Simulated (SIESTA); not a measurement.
**InAs under changes of volume**

One of the cells (28.529 Å³/atom); the others are scaled copies at fixed shape and fractional positions:

```xyz
4
Lattice="4.3114 0.0000 0.0000 -2.1557 3.7338 0.0000 0.0000 0.0000 7.0888" Properties=species:S:1:pos:R:3 pbc="T T T"
In    0.0000    2.4892    0.0042
In    2.1557    1.2446    3.5486
As    0.0000    2.4892    2.6577
As    2.1557    1.2446    6.2021
```

Measurements of this composition are mostly on another form, of space group No. 216.

* Program: SIESTA 5.4.2
* Functional: PBEsol
* Potentials or basis: PseudoDojo 0.4 standard (PBEsol files)
* Basis: DZP (energy shift 0.003 Ry; two zetas on semicore shells)
* Grid cutoff: 500 Ry
* Energy shift: 0.003 Ry
* k mesh: 7 × 7 × 4
* Occupations: fermi-dirac, width 0.05 eV
* Spin: no spin polarisation

```csv
volume (Å³/atom),energy over the lowest point (meV/atom),pressure (GPa),largest force (eV/Å)
26.817,14.46,3.4,0.039
27.387,?,?,?
27.958,0.00,0.7,0.029
28.529,0.61,-0.5,0.026
29.099,4.14,-1.5,0.017
29.670,11.20,-2.4,0.014
30.240,21.09,-3.2,0.012
```

Problem. What does the run at 27.387 Å³/atom give?

Solution. Energy over the lowest point 4.84 meV/atom; pressure 2.0 GPa; largest force 0.033 eV/Å.

Worked out: A Birch-Murnaghan fit of order 3 (a polynomial in V^(-2/3)) to the other rows has its minimum at 28.22 Å³/atom with B0 = V·E''(V) = 58 GPa (rough, since the energies scatter) at fixed shape and positions, which overstates the stiffness. It gives 4.63 meV/atom at 27.387 Å³/atom, against the run's 4.84, and -dE/dV = 2.0 GPa, against 2.0.

Energies are extrapolated to zero smearing.

Caveats: the basis of atomic orbitals isn't converged, which shifts pressures, moduli and gaps.

Timing: 7 timed runs behind this (PBEsol single point; inputs of 4 atoms) took 62 to 71 s of wall time each (median 67 s), on one thread of Arm Neoverse V2. Launch command of the longest: `siesta < InAs.fdf > InAs.out 2>&1`. The hosts were shared, so the times are rough.
